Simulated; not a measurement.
## How much do the gradients of BP with a P vacancy depend on the method?

Cell: a supercell of BP (zinc blende type, F-43m) built from a computed structure from the Materials Project (it need not be an observed phase), with the ions relaxed around the defect (PBE).

Space group F-43m (No. 216); a = 13.5964 Å.

```csv
site,Wyckoff,site symmetry,x,y,z
B1,4a,-43m,0.0000,0.0000,0.0000
B2,48h,..m,0.1669,0.0007,0.1669
B5,16e,.3m,0.3457,0.8457,0.1543
B9,16e,.3m,0.6667,0.6667,0.3333
B15,24f,2.mm,0.5000,0.6657,0.5000
P28,48h,..m,0.4167,0.7519,0.4167
P31,16e,.3m,0.5835,0.5835,0.4165
P35,16e,.3m,0.9166,0.4166,0.5834
P41,24g,2.mm,0.7500,0.4164,0.7500
```

One atom of each set is listed; the run and its k-mesh use a cell of 53 atoms with edges of 9.61, 9.61, 9.61 Å.

First run. All values are calculated (DFT, PBE, plane waves and PAW, scalar-relativistic, 420 eV cutoff, Γ-centred 3×3×3 k-points, Fermi–Dirac smearing 0.01 eV, cell charge +3), not measured.

| site | V_zz (10²¹ V/m²) | η |
| --- | --- | --- |
| B2 | 0.084 | 0.97 |
| B5 | 3.14 | 0.00 |
| B9 | 0.019 | 0.00 |
| B15 | 0.39 | 0.53 |
| P28 | 1.40 | 0.27 |
| P31 | 0.14 | 0.00 |
| P35 | -0.018 | 0.00 |
| P41 | -0.15 | 0.52 |

Second run. The same atoms and settings, except that the functional is r2SCAN and the cutoff is 500 eV.

Q: What does the second run give?

A: 

```
site   V_zz     η  change of V_zz
  B2  -0.10  0.95               –
  B5   3.40  0.00           +0.26
  B9  0.030  0.00           +0.01
 B15   0.42  0.58           +0.03
 P28   1.61  0.36           +0.21
 P31  0.019  0.00           -0.12
 P35  -0.10  0.00           -0.08
 P41  -0.19  0.62           -0.04
```

The largest change of V_zz along a kept axis is on B5, from 3.14 to 3.40. In per cent, |V_zz| changes by +8 on B (all sites that start above 2). On B2 the largest principal value lies along another axis in the second run, so the two V_zz can't be compared directly. Sites without a gradient aren't listed.

The run isn't spin-polarised, and a state with spin may lie lower. The defect repeats with the cell of 53 atoms, so it feels its images: sites between two images don't show the values beside a lone defect, and zeros or small values of η there can come from the images' arrangement. The relaxation keeps the symmetry of the vacancy's site, so distortions that break it, Jahn–Teller ones too, aren't explored. A uniform background compensates the cell's charge. The defect cell has no gap above 0.1 eV on its mesh, so the values can hang on the smearing and the k-mesh.

Cost: of two timed runs behind this (inputs of 53 atoms), the shorter took 2.9 min of wall time and the longer 6.5 min, on one thread of Arm Neoverse V1. Launch command: `dft run input.yaml --threads 1 --pin off --max-ram 3072MiB --backend cpu --events-out ev --progress --plain --runs-dir out`. The hosts were shared, so the times are rough. The program was a development build.
